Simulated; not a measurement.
Zn2SeS:

```
Se Zn S
1.0
     1.95375    1.12800    6.38365
    -1.95375    1.12800    6.38365
     0.00000   -2.25600    6.38365
Se Zn S
1 2 1
Direct
  0.62453 0.62453 0.62453
  0.49638 0.49638 0.49638
  0.00374 0.00374 0.00374
  0.12535 0.12535 0.12535
```

The cell comes from a database or a generator and needn't be the stable form of this composition.

Base run:

- Program: an electronic-structure code
- Functional: r2SCAN
- Potentials or basis: built-in PAW
- Cutoff: 500 eV (not typed: the program's choice for these potentials)
- k mesh: 5 × 5 × 5
- Occupations: fermi-dirac, width 0.05 eV
- Spin: no spin polarisation

Its results: band gap on the k mesh 2.04 eV, direct; pressure 0.1 GPa; largest force 0.022 eV/Å.

Question: After a change of settings the same cell gave: band gap on the k mesh 1.37 eV, direct; pressure -1.1 GPa; largest force 0.022 eV/Å. Which change was it?
A. functional from r2SCAN to r2SCAN0
B. functional from r2SCAN to PBEsol; cutoff from 500 eV (not typed: the program's choice for these potentials) to 420 eV (not typed: the program's choice for these potentials)
C. functional from r2SCAN to HSE06; cutoff from 500 eV (not typed: the program's choice for these potentials) to 420 eV (not typed: the program's choice for these potentials)
D. functional from r2SCAN to PBE0; cutoff from 500 eV (not typed: the program's choice for these potentials) to 420 eV (not typed: the program's choice for these potentials)

Answer: B.

r2SCAN gives the wider gap, since meta-GGAs in the generalised Kohn-Sham scheme recover part of the derivative discontinuity.

Caveats: odd divisions of the mesh miss points on the zone boundary, where band edges often lie, so the gap on the mesh can be too wide; the PAW data sets come from PBE, with cores solved anew for the run's functional, which leaves a small shift of forces and pressure; the density of states is complete only up to the lowest level of the last band computed.

Run times: 6 timed runs behind this (inputs of 4 atoms) needed 5 to 74 s of wall time each (median 29 s), on 2 threads of Intel Xeon 6975P-C (Granite Rapids). Launch command: `dft run input.yaml --threads 2 --pin off --max-ram 5632MiB --backend cpu --events-out ev --progress --plain --runs-dir out`. The hosts were shared with other jobs. The program was a development build.
